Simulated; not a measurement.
KY₃F₁₀: Quadrupolar parameters

The cell is a computed structure from the Materials Project (it need not be an observed phase).

```cif
data_KY3F10
_symmetry_space_group_name_H-M 'Fm-3m'
_symmetry_Int_Tables_number 225
_cell_length_a 11.5305
_cell_length_b 11.5305
_cell_length_c 11.5305
_cell_angle_alpha 90.000
_cell_angle_beta 90.000
_cell_angle_gamma 90.000
loop_
_atom_site_label
_atom_site_type_symbol
_atom_site_symmetry_multiplicity
_atom_site_Wyckoff_symbol
_atom_site_fract_x
_atom_site_fract_y
_atom_site_fract_z
K K 8 c 0.7500 0.7500 0.7500
Y Y 24 e 0.5000 0.5000 0.7599
F9 F 32 f 0.6122 0.6122 0.8878
F17 F 48 i 0.6659 0.6659 0.5000
```

One atom of each set is listed; the run and its k-mesh use a cell of 28 atoms with edges of 8.15, 8.15, 8.15 Å.

Computed with an electronic-structure code: DFT, PBE, plane waves and PAW, scalar-relativistic, 420 eV cutoff, Γ-centred 4×4×4 k-points, Fermi–Dirac smearing 0.02 eV.

C_Q = eQV_zz/h, which is 24.18 MHz for Q = 1 b and V_zz = 10²¹ V/m²; η = (V_xx − V_yy)/V_zz.

39K: I = 3/2, Q = 60.30 mb. Nuclear quadrupole moments: year-2017 set (Pyykkö).

| site | atoms | first shell | V_zz (10²¹ V/m²) | η | C_Q (MHz) |
| --- | --- | --- | --- | --- | --- |
| K | 2 | 16 F at 2.75–3.19 Å | 0.00 | – | 0 |
| Y | 6 | 8 F at 2.20–2.35 Å | 4.00 | 0.00 | – |
| F9 | 8 | 3 Y at 2.35 Å, 1 K at 2.75 Å | -2.13 | 0.00 | – |
| F17 | 12 | 2 Y at 2.20 Å, angle 149°; also 2 K at 3.19 Å | 5.19 | 0.30 | – |

An axis of threefold or higher order runs through Y and F9, so V_zz lies along it and η is zero. K sits on a cubic site, where every gradient vanishes. At F17 V_zz runs parallel to the line that joins its two neighbours (within 1°).

Y, F have no stable isotope with a ground-state quadrupole moment in the table, so no C_Q is given.

Without spin–orbit coupling (the program notes it for Y) the gradients can shift by some per cent, and by up to a factor of two, as the program warns.

Run time: the run behind this (28 atoms in its input) took 86 s of wall time on one thread of Arm Neoverse N1. Command: `dft run input.yaml --threads 1 --pin off --max-ram 2560MiB --backend cpu --events-out ev --progress --plain --runs-dir out`. The host was shared, and the program was a development build.
